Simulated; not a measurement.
## YIn3: electron density at the nuclei under pressure

```yaml
crystal:
  lattice:
    - [4.60000, 0.00000, 0.00000]
    - [0.00000, 4.60000, 0.00000]
    - [0.00000, 0.00000, 4.60000]
  atoms:
    - { symbol: Y, position: [0.00000, 0.00000, 0.00000] }
    - { symbol: In, position: [0.00000, 0.50000, 0.50000] }
    - { symbol: In, position: [0.50000, 0.00000, 0.50000] }
    - { symbol: In, position: [0.50000, 0.50000, 0.00000] }
```

Atoms are numbered in the order listed.

Conventional cell: a = 4.600 Å, b = 4.600 Å, c = 4.600 Å, α = 90.00°, β = 90.00°, γ = 90.00°. Y (atom 1) is surrounded by 12 In at 3.25 Å. In (atom 2) has 4 Y at 3.25 Å and 8 In at 3.25 Å as nearest neighbours.

The cell is COD entry 1539399, as deposited and not checked against the literature; nothing was relaxed.

No spin–orbit coupling, which matters for the heavy atoms here.

Level of theory: DFT, PBEsol, all-electron PAW with datasets made for the crystal, scalar-relativistic.

The runs use a Γ-centred 8×8×8 k mesh, Fermi–Dirac smearing of 0.08 eV, cutoff 260 eV (chosen by the program for this cell), no spin polarisation.

The contact density is the mean electron density over the nuclear volume; its changes follow the s electrons' response to bonding and compression. Changes below are taken from the unscaled cell, where it is 443209 e/Å³ at Y1, 1.13132e+06 e/Å³ at In2.

| V/V(cell) | P (GPa) | Δρ(0) Y1 (e/Å³) | Δρ(0) In2 (e/Å³) |
| --- | --- | --- | --- |
| 0.9400 | 2.8 | -0.63 | -2.43 |
| 0.9800 | -0.1 | -0.21 | -0.82 |
| 1.0000 | -1.3 | 0.00 | 0.00 |
| 1.0100 | -1.8 | 0.11 | ? |
| 1.0400 | -3.3 | ? | ? |

Task: Give the missing entry: row "1.0400", column "Δρ(0) Y1 (e/Å³)".

Result: 0.43.

Task: What belongs in the row "1.0100", column "Δρ(0) In2 (e/Å³)"?

Result: 0.42.

Task: Give the missing entry: row "1.0400", column "Δρ(0) In2 (e/Å³)".

Result: 1.70.

The datasets are made afresh for each cell, so very small changes are uncertain.

Cost: 5 timed runs behind this (inputs of 4 atoms) took 12 to 27 s of wall time each (median 13 s), on one thread of Arm Neoverse V2. Launch command: `dft run input.yaml --threads 1 --pin off --max-ram 4096MiB --backend cpu --events-out ev --progress --plain --runs-dir out`. The hosts were shared, and the program was a development build.
